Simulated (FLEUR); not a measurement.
# MgSi (C2/m) in FLEUR: notebook

Runs on MgSi. Level: LDA. Tasks: band structure, equation of state.

Everything below comes from runs of FLEUR MaX-R8.1 (later development tree). Logs are shortened: lines on timing, memory, paths and dates and some standing lists are left out, and cuts for length are marked.

## 1. The structure

The structure is monoclinic, space group C2/m (No. 12). Conventional cell: a = 10.661 Å, b = 2.966 Å, c = 4.776 Å, α = 90.00°, β = 110.25°, γ = 90.00°. Si (site symmetry m) has 2 Si at 2.58 Å and 5 Mg at 2.82 to 2.92 Å as nearest neighbours. Mg (site symmetry m) has 7 Si at 2.82 to 2.99 Å and 3 Mg at 2.97 to 3.07 Å as nearest neighbours.

The cell comes from a database or a generator and needn't be the stable form of this composition.

## 2. Band structure, LDA

The input, inp.xml:

```xml
<?xml version="1.0" encoding="UTF-8" standalone="no"?>
<fleurInput fleurInputVersion="0.39">
   <comment>
      MgSi                                                                                                
   </comment>
   <calculationSetup>
      <cutoffs Kmax="4.36" Gmax="13.5" GmaxXC="13.5" numbands="0"/>
      <scfLoop itmax="60" minDistance="0.00001" maxIterBroyd="15" imix="Anderson" alpha="0.05" precondParam="0.0" spinf="2.0" sdNocoIR="T"/>
      <coreElectrons ctail="T" frcor="F" kcrel="0" coretail_lmax="0"/>
      <xcFunctional name="vwn" relativisticCorrections="F"/>
      <magnetism jspins="1"/>
      <soc l_soc="F" theta="0.0" phi="0.0" spav="F"/>
      <expertModes spex="0" secvar="F"/>
      <geometryOptimization l_f="F" forcealpha="1.0" forcemix="BFGS" epsdisp="0.00001" epsforce="0.00001"/>
      <ldaU l_linMix="F" mixParam="0.05" spinf="1.0"/>
   </calculationSetup>
   <cell>
      <bzIntegration valenceElectrons="44.0" mode="hist" fermiSmearingEnergy="0.00183747">
         <kPointListSelection listName="default-1"/>
         <!-- k-points included here -->
         <xi:include xmlns:xi="http://www.w3.org/2001/XInclude" href="kpts.xml"> </xi:include>
      </bzIntegration>
      <!-- symmetry operations included here -->
      <xi:include xmlns:xi="http://www.w3.org/2001/XInclude" href="sym.xml"> </xi:include>
[... 32 lines left out ...]
         <lo type="SCLO" l="0" n="2" eDeriv="0"/>
         <lo type="HELO" l="1" n="3" eDeriv="0"/>
         <lo type="HELO" l="1" n="3" eDeriv="1"/>
         <lo type="SCLO" l="2" n="3" eDeriv="2"/>
         <lo type="SCLO" l="3" n="4" eDeriv="2"/>
      </species>
   </atomSpecies>
   <atomGroups>
      <atomGroup species="Silicon (Si)">
         <relPos label="                   1">.3475170000 .3475170000 .1583690000</relPos>
         <relPos label="                   2">-.3475170000 -.3475170000 -.1583690000</relPos>
         <force calculate="T" relaxXYZ="TTT"/>
      </atomGroup>
      <atomGroup species="Magnesium (Mg)">
         <relPos label="                   3">.1057930000 .1057930000 .3140480000</relPos>
         <relPos label="                   4">-.1057930000 -.1057930000 -.3140480000</relPos>
         <force calculate="T" relaxXYZ="TTT"/>
      </atomGroup>
   </atomGroups>
   <output dos="F" band="F" slice="F">
      <checks vchk="F" cdinf="F"/>
      <bandDOS minEnergy="-.5*Htr" maxEnergy="0.5*Htr" sigma="0.015" storeEVData="T"/>
      <vacuumDOS vacdos="F" integ="F" star="F" nstars="0" locx1="0.0" locy1="0.0" locx2="0.0" locy2="0.0" nstm="0" tworkf="0.0"/>
      <unfoldingBand unfoldBand="F" supercellX="1" supercellY="1" supercellZ="1"/>
      <plotting iplot="0" polar="F">
         <plot TwoD="T" vec1="  1.0  0.0  0.0" vec2="  0.0  1.0  0.0" vec3="  0.0  0.0  1.0" zero="  0.0  0.0  0.0" file="plot"/>
      </plotting>
      <chargeDensitySlicing numkpt="0" minEigenval="0.0" maxEigenval="0.0" nnne="0" pallst="F"/>
      <specialOutput eonly="F"/>
      <moessbauerParams electricFieldGradient="T" isomerShift="T" coreHyperfine="T" valenceHyperfine="T"/>
      <magneticCircularDichroism mcd="F" energyLo="-10.0" energyUp="0.0"/>
   </output>
  <!-- We include the file relax.xml here to enable relaxations (see documentation) -->
  <xi:include xmlns:xi="http://www.w3.org/2001/XInclude" href="relax.xml"> <xi:fallback/> </xi:include>
</fleurInput>
```

The input, crystal.txt:

```
MgSi
&input cartesian=F /
5.3304010000  -1.4828100000  0.0000000000
5.3304010000  1.4828100000  0.0000000000
-1.6527050000  0.0000000000  4.4806280000
1.8897261246
1.0 1.0 1.0

4
14 0.3475170000  0.3475170000  0.1583690000
14 0.6524830000  0.6524830000  0.8416310000
12 0.1057930000  0.1057930000  0.3140480000
12 0.8942070000  0.8942070000  0.6859520000

&kpt div1=9 div2=9 div3=6 gamma=T /
```

The input, inp.xml (bands):

```
<?xml version="1.0" encoding="UTF-8" standalone="no"?>
<fleurInput fleurInputVersion="0.39">
   <comment>
      MgSi                                                                                                
   </comment>
   <calculationSetup>
      <cutoffs Kmax="4.36" Gmax="13.5" GmaxXC="13.5" numbands="0"/>
      <scfLoop itmax="60" minDistance="0.00001" maxIterBroyd="15" imix="Anderson" alpha="0.05" precondParam="0.0" spinf="2.0" sdNocoIR="T"/>
      <coreElectrons ctail="T" frcor="F" kcrel="0" coretail_lmax="0"/>
      <xcFunctional name="vwn" relativisticCorrections="F"/>
      <magnetism jspins="1"/>
      <soc l_soc="F" theta="0.0" phi="0.0" spav="F"/>
      <expertModes spex="0" secvar="F"/>
      <geometryOptimization l_f="F" forcealpha="1.0" forcemix="BFGS" epsdisp="0.00001" epsforce="0.00001"/>
      <ldaU l_linMix="F" mixParam="0.05" spinf="1.0"/>
   </calculationSetup>
   <cell>
      <bzIntegration valenceElectrons="44.0" mode="hist" fermiSmearingEnergy="0.00183747">
         <kPointListSelection listName="path-1"/>
         <!-- k-points included here -->
         <xi:include xmlns:xi="http://www.w3.org/2001/XInclude" href="kpts.xml"> </xi:include>
      </bzIntegration>
      <!-- symmetry operations included here -->
      <xi:include xmlns:xi="http://www.w3.org/2001/XInclude" href="sym.xml"> </xi:include>
[... 32 lines left out ...]
         <lo type="SCLO" l="0" n="2" eDeriv="0"/>
         <lo type="HELO" l="1" n="3" eDeriv="0"/>
         <lo type="HELO" l="1" n="3" eDeriv="1"/>
         <lo type="SCLO" l="2" n="3" eDeriv="2"/>
         <lo type="SCLO" l="3" n="4" eDeriv="2"/>
      </species>
   </atomSpecies>
   <atomGroups>
      <atomGroup species="Silicon (Si)">
         <relPos label="                   1">.3475170000 .3475170000 .1583690000</relPos>
         <relPos label="                   2">-.3475170000 -.3475170000 -.1583690000</relPos>
         <force calculate="T" relaxXYZ="TTT"/>
      </atomGroup>
      <atomGroup species="Magnesium (Mg)">
         <relPos label="                   3">.1057930000 .1057930000 .3140480000</relPos>
         <relPos label="                   4">-.1057930000 -.1057930000 -.3140480000</relPos>
         <force calculate="T" relaxXYZ="TTT"/>
      </atomGroup>
   </atomGroups>
   <output dos="F" band="T" slice="F">
      <checks vchk="F" cdinf="F"/>
      <bandDOS minEnergy="-.5*Htr" maxEnergy="0.5*Htr" sigma="0.015" storeEVData="T"/>
      <vacuumDOS vacdos="F" integ="F" star="F" nstars="0" locx1="0.0" locy1="0.0" locx2="0.0" locy2="0.0" nstm="0" tworkf="0.0"/>
      <unfoldingBand unfoldBand="F" supercellX="1" supercellY="1" supercellZ="1"/>
      <plotting iplot="0" polar="F">
         <plot TwoD="T" vec1="  1.0  0.0  0.0" vec2="  0.0  1.0  0.0" vec3="  0.0  0.0  1.0" zero="  0.0  0.0  0.0" file="plot"/>
      </plotting>
      <chargeDensitySlicing numkpt="0" minEigenval="0.0" maxEigenval="0.0" nnne="0" pallst="F"/>
      <specialOutput eonly="F"/>
      <moessbauerParams electricFieldGradient="T" isomerShift="T" coreHyperfine="T" valenceHyperfine="T"/>
      <magneticCircularDichroism mcd="F" energyLo="-10.0" energyUp="0.0"/>
   </output>
  <!-- We include the file relax.xml here to enable relaxations (see documentation) -->
  <xi:include xmlns:xi="http://www.w3.org/2001/XInclude" href="relax.xml"> <xi:fallback/> </xi:include>
</fleurInput>
```

Potentials or basis: all-electron, FLAPW.

Started as:

```
inpgen -f crystal.txt -profile fastHighL
# inp.xml edited to the form shown
fleur_MPI
fleur_MPI   # second run, on inp.xml (bands)
```

What it wrote:

```text
Welcome to FLEUR        (www.flapw.de)
      MaX-Release 8.1          (www.max-centre.eu)

 ========== k-point set info ==========
 Selected k-point list: default-1
 k-point list type: mesh
 9 x 9 x 6
 Number of k points: 140

 ------------Calculation Setup---------------------------
 Number of MPI-tasks      :            1
 Number of PE/node        :            1
 Number of OMP-threads    :            1
 Most efficient MPI parallelization for:
           1           2           4           5           7          10          14          20          28          35          70         140
 Additional eigenvalue parallelization possible
 Number of basis functions:          822
 Approximate size of matrices (H+S) per k-point:         0.010 GB
 --------------------------------------------------------
 Iteration:     1   Distance:       5.03581203 me/bohr^3
 Iteration:     2   Distance:       4.57750965 me/bohr^3
 Iteration:     3   Distance:       2.31403703 me/bohr^3
 Iteration:     4   Distance:       0.85639256 me/bohr^3
 Iteration:     5   Distance:       0.54030336 me/bohr^3
 Iteration:     6   Distance:       0.19375131 me/bohr^3
 Iteration:     7   Distance:       0.15891086 me/bohr^3
 Iteration:     8   Distance:       0.03429029 me/bohr^3
 Iteration:     9   Distance:       0.01300088 me/bohr^3
 Iteration:    10   Distance:       0.01073867 me/bohr^3
 Iteration:    11   Distance:       0.00122077 me/bohr^3
 Iteration:    12   Distance:       0.00059456 me/bohr^3
 Iteration:    13   Distance:       0.00023899 me/bohr^3
 Iteration:    14   Distance:       0.00002659 me/bohr^3
 Iteration:    15   Distance:       0.00002190 me/bohr^3
 Iteration:    16   Distance:       0.00001994 me/bohr^3
 Iteration:    17   Distance:       0.00000750 me/bohr^3

 ********************************************************************
 Run finished successfully
 Stop message:
   all done
 ********************************************************************
```

It took 6.5 min on 1 thread of Intel Xeon 6975P-C (Granite Rapids), shared host; peak memory 0.16 GiB.

Results:

- Free energy: -26589.2270 eV
- Band gap along the path: none (metal or under the smearing width)
- Valence electrons inside the program's atomic spheres: Si 10.29; Mg 9.12 (radii Si 2.25, Mg 2.66 bohr)

Levels at the corners of the path, in eV from the Fermi level:
| point | band 18 | band 19 | band 20 | band 21 | band 22 | band 23 | band 24 | band 25 | band 26 | band 27 |
| --- | --- | --- | --- | --- | --- | --- | --- | --- | --- | --- |
| X | -6.95 | -3.92 | -3.62 | -0.71 | -0.04 | 0.67 | 0.76 | 1.06 | 2.12 | 3.16 |
| Γ | -6.58 | -5.01 | -3.18 | -2.74 | -0.77 | -0.46 | 3.62 | 5.75 | 5.83 | 6.41 |
| Y | -8.31 | -5.08 | -4.29 | -1.82 | -0.07 | 3.61 | 4.39 | 4.71 | 6.13 | 6.29 |
| L | -6.71 | -4.01 | -3.55 | -2.78 | -1.91 | 0.18 | 0.35 | 1.61 | 2.49 | 6.06 |
| Γ | -6.58 | -5.01 | -3.18 | -2.74 | -0.77 | -0.46 | 3.62 | 5.75 | 5.83 | 6.41 |
| Z | -7.41 | -6.54 | -5.34 | 0.00 | 1.75 | 3.63 | 3.84 | 3.94 | 5.94 | 6.14 |
| N | -6.71 | -4.01 | -3.55 | -2.78 | -1.91 | 0.18 | 0.35 | 1.61 | 2.49 | 6.06 |
| Γ | -6.58 | -5.01 | -3.18 | -2.74 | -0.77 | -0.46 | 3.62 | 5.75 | 5.83 | 6.41 |
| M | -8.84 | -4.15 | -3.00 | -1.51 | 0.67 | 1.59 | 2.98 | 3.28 | 3.77 | 4.67 |
| R | -6.95 | -3.92 | -3.62 | -0.71 | -0.04 | 0.67 | 0.76 | 1.06 | 2.12 | 3.16 |
| Γ | -6.58 | -5.01 | -3.18 | -2.74 | -0.77 | -0.46 | 3.62 | 5.75 | 5.83 | 6.41 |

Core levels (eV from the Fermi level):
| atom | levels |
| --- | --- |
| 1 Si | 1s1/2 -1772.8 |
| 2 Si | 1s1/2 -1772.8 |
| 3 Mg | 1s1/2 -1249.3 |
| 4 Mg | 1s1/2 -1249.3 |

## 3. Equation of state, LDA, 16.64 Å³/atom (volume scaled by 0.94)

Changes to inp.xml since step 2:

```diff
@@ -6,3 +6,3 @@
    <calculationSetup>
-      <cutoffs Kmax="4.36" Gmax="13.5" GmaxXC="13.5" numbands="0"/>
+      <cutoffs Kmax="4.47" Gmax="13.9" GmaxXC="13.9" numbands="0"/>
       <scfLoop itmax="60" minDistance="0.00001" maxIterBroyd="15" imix="Anderson" alpha="0.05" precondParam="0.0" spinf="2.0" sdNocoIR="T"/>
@@ -24,3 +24,3 @@
       <xi:include xmlns:xi="http://www.w3.org/2001/XInclude" href="sym.xml"> </xi:include>
-      <bulkLattice scale="1.0">
+      <bulkLattice scale="0.9795861087">
          <bravaisMatrix>
@@ -34,3 +34,3 @@
       <species name="Silicon (Si)" element="Si" atomicNumber="14">
-         <mtSphere radius="2.25" gridPoints="745" logIncrement="0.015"/>
+         <mtSphere radius="2.19" gridPoints="745" logIncrement="0.015"/>
          <atomicCutoffs lmax="9" lnonsphr="9"/>
@@ -49,3 +49,3 @@
       <species name="Magnesium (Mg)" element="Mg" atomicNumber="12">
-         <mtSphere radius="2.66" gridPoints="879" logIncrement="0.013"/>
+         <mtSphere radius="2.52" gridPoints="879" logIncrement="0.013"/>
          <atomicCutoffs lmax="10" lnonsphr="10"/>
```

Potentials or basis: all-electron, FLAPW.

Started as:

```
inpgen -f crystal.txt -profile fastHighL
# inp.xml edited to the form shown
fleur_MPI
```

What it wrote:

```text
Welcome to FLEUR        (www.flapw.de)
      MaX-Release 8.1          (www.max-centre.eu)

 ========== k-point set info ==========
 Selected k-point list: default-1
 k-point list type: mesh
 9 x 9 x 6
 Number of k points: 140

 ------------Calculation Setup---------------------------
 Number of MPI-tasks      :            1
 Number of PE/node        :            1
 Number of OMP-threads    :            1
 Most efficient MPI parallelization for:
           1           2           4           5           7          10          14          20          28          35          70         140
 Additional eigenvalue parallelization possible
 Number of basis functions:          831
 Approximate size of matrices (H+S) per k-point:         0.010 GB
 --------------------------------------------------------
 Iteration:     1   Distance:       5.23153911 me/bohr^3
 Iteration:     2   Distance:       4.76136576 me/bohr^3
 Iteration:     3   Distance:       2.38685124 me/bohr^3
 Iteration:     4   Distance:       0.85563466 me/bohr^3
 Iteration:     5   Distance:       0.55196219 me/bohr^3
 Iteration:     6   Distance:       0.19622911 me/bohr^3
 Iteration:     7   Distance:       0.16541498 me/bohr^3
 Iteration:     8   Distance:       0.03505446 me/bohr^3
 Iteration:     9   Distance:       0.01319386 me/bohr^3
 Iteration:    10   Distance:       0.01119759 me/bohr^3
 Iteration:    11   Distance:       0.00116151 me/bohr^3
 Iteration:    12   Distance:       0.00053819 me/bohr^3
 Iteration:    13   Distance:       0.00019330 me/bohr^3
 Iteration:    14   Distance:       0.00002444 me/bohr^3
 Iteration:    15   Distance:       0.00001862 me/bohr^3
 Iteration:    16   Distance:       0.00001712 me/bohr^3
 Iteration:    17   Distance:       0.00000559 me/bohr^3

 ********************************************************************
 Run finished successfully
 Stop message:
   all done
 ********************************************************************
```

Wall time 6.9 min (1 thread of Intel Xeon 6975P-C (Granite Rapids), shared host); peak memory 0.16 GiB.

Results:

* Free energy: -26589.2479 eV
* Band gap on the k mesh: none (metal or under the smearing width)
* Valence electrons inside the program's atomic spheres: Si 10.19; Mg 8.98 (radii Si 2.19, Mg 2.52 bohr)

## 4. Equation of state, LDA, 17.00 Å³/atom (volume scaled by 0.96)

Changes to inp.xml since step 3:

```diff
@@ -24,3 +24,3 @@
       <xi:include xmlns:xi="http://www.w3.org/2001/XInclude" href="sym.xml"> </xi:include>
-      <bulkLattice scale="0.9795861087">
+      <bulkLattice scale="0.9864848297">
          <bravaisMatrix>
```

Started as:

```
inpgen -f crystal.txt -profile fastHighL
# inp.xml edited to the form shown
fleur_MPI
```

Wall time 6.7 min (1 thread of Intel Xeon 6975P-C (Granite Rapids), shared host); peak memory 0.16 GiB.

It converged, with:

- Free energy: -26589.2538 eV
- Band gap on the k mesh: none (metal or under the smearing width)
- Valence electrons inside the program's atomic spheres: Si 10.17; Mg 8.95 (radii Si 2.19, Mg 2.52 bohr)

## 5. Equation of state, LDA, 17.71 Å³/atom

Changes to inp.xml since step 4:

```diff
@@ -24,3 +24,3 @@
       <xi:include xmlns:xi="http://www.w3.org/2001/XInclude" href="sym.xml"> </xi:include>
-      <bulkLattice scale="0.9864848297">
+      <bulkLattice scale="1.0000000000">
          <bravaisMatrix>
```

Started as:

```
inpgen -f crystal.txt -profile fastHighL
# inp.xml edited to the form shown
fleur_MPI
```

Run time: 7.6 min. Hardware: 1 thread of Intel Xeon 6975P-C (Granite Rapids), shared host; peak memory 0.16 GiB.

It converged, with:

```
Free energy                                           : -26589.2281 eV
Band gap on the k mesh                                : none (metal or under the smearing width)
Valence electrons inside the program's atomic spheres : Si 10.14; Mg 8.91 (radii Si 2.19, Mg 2.52 bohr)
```

## 6. Equation of state, LDA, 18.42 Å³/atom (volume scaled by 1.04)

Changes to inp.xml since step 5:

```diff
@@ -24,3 +24,3 @@
       <xi:include xmlns:xi="http://www.w3.org/2001/XInclude" href="sym.xml"> </xi:include>
-      <bulkLattice scale="1.0000000000">
+      <bulkLattice scale="1.0131594038">
          <bravaisMatrix>
```

Potentials or basis: all-electron, FLAPW.

Started as:

```
inpgen -f crystal.txt -profile fastHighL
# inp.xml edited to the form shown
fleur_MPI
```

Wall time 8.1 min (1 thread of Intel Xeon 6975P-C (Granite Rapids), shared host); peak memory 0.16 GiB.

It converged, with:

```yaml
Free_energy: -26589.1606 eV
Band_gap_on_the_k_mesh: none (metal or under the smearing width)
Valence_electrons_inside_the_program's_atomic_spheres: Si 10.11; Mg 8.87 (radii Si 2.19, Mg 2.52 bohr)
```

## 7. Equation of state, LDA, 18.77 Å³/atom (volume scaled by 1.06)

Changes to inp.xml since step 6:

```diff
@@ -24,3 +24,3 @@
       <xi:include xmlns:xi="http://www.w3.org/2001/XInclude" href="sym.xml"> </xi:include>
-      <bulkLattice scale="1.0131594038">
+      <bulkLattice scale="1.0196128224">
          <bravaisMatrix>
```

Started as:

```
inpgen -f crystal.txt -profile fastHighL
# inp.xml edited to the form shown
fleur_MPI
```

Run time: 7.8 min. Hardware: 1 thread of Intel Xeon 6975P-C (Granite Rapids), shared host; peak memory 0.16 GiB.

It converged, with:

* Free energy: -26589.1138 eV
* Band gap on the k mesh: none (metal or under the smearing width)
* Valence electrons inside the program's atomic spheres: Si 10.10; Mg 8.85 (radii Si 2.19, Mg 2.52 bohr)

## 8. Equation of state, LDA

Potentials or basis: all-electron, FLAPW.

No new run: the results of the series are fitted here.

Results:

```
Equilibrium volume                        : 16.98 Å³/atom
Bulk modulus at fixed shape and positions : 71 GPa
Pressure derivative of the bulk modulus   : 4.2 (rough: it moves with the points fitted)
```

Energy against volume, from the lowest point:
```csv
volume (Å³/atom),energy (meV/atom)
16.645,1.48
16.999,0.00
17.707,6.42
18.416,23.29
18.770,35.00
```

Caveat: the cell was scaled at fixed shape and fractional positions, which overstates the stiffness of a crystal with free parameters, most of all of layers and chains.
